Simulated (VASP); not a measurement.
Wanted: the native input for a VASP 6.6.1 run.

| Item | Value |
| --- | --- |
| Task | single point |
| Functional | PBE |
| Dispersion | D3(BJ) |
| Potentials or basis | VASP PAW PBE potentials, release 64 (Cd, H, O) |
| Cutoff | 520 eV |
| k mesh | 9 × 9 × 6 |
| Occupations | gaussian, width 0.05 eV |
| Spin | no spin polarisation |
| Dipole correction | no |
| Further INCAR settings | ALGO = Normal; EDIFF = 1e-06; NBANDS = 21 |

The structure of CdH2O2 lies in POSCAR:

```
CdH2O2
1.0
    3.5155259648      0.0000000000      0.0000000000
   -1.7577629824      3.0445347931      0.0000000000
    0.0000000000      0.0000000000      4.7126239794
Cd H O
1 2 2
Direct
    0.0000000000      0.0000000000      0.0000000000
    0.6666666667      0.3333333333      0.5509607200
    0.3333333333      0.6666666667      0.4490392800
    0.6666666667      0.3333333333      0.7593720000
    0.3333333333      0.6666666667      0.2406280000
```

The cell comes from a database or a generator and needn't be the stable form of this composition.

The cell isn't the ideal one: strain +0.000 along x and y, +0.015 along z, atoms carried along.

The input as run:

INCAR

```
PREC = Accurate
ENCUT = 520
EDIFF = 1E-6
ISMEAR = 0
SIGMA = 0.05
LREAL = False
LASPH = True
NELM = 100
ALGO = Normal
ISIF = 2
LWAVE = False
LCHARG = True
GGA = PE
IVDW = 12
LELF = True
LVHAR = True
NBANDS = 21
```

KPOINTS

```
regular mesh
0
Gamma
  9 9 6
```

Potentials or basis: VASP PAW PBE potentials, release 64 (Cd, H, O).

The run is started by

```bash
$ cat potpaw_PBE.64/Cd/POTCAR potpaw_PBE.64/H/POTCAR potpaw_PBE.64/O/POTCAR > POTCAR
$ mpirun -np 1 vasp_std > vasp.out
```

It gave:

| Item | Value |
| --- | --- |
| Pressure | -0.3 GPa |
| Largest force | 0.308 eV/Å |
| Band gap on the k mesh | 1.70 eV, indirect (least direct gap 2.01 eV) |
| Dispersion energy per atom | -0.129 eV |

Caveat: an odd mesh through Γ misses points on the zone boundary, where band edges often lie.

It took 61 s on 1 thread of Intel(R) Xeon(R) Platinum 8259CL CPU @ 2.50GHz (Skylake/Cascade Lake), on a shared host, peak memory 0.22 GiB.
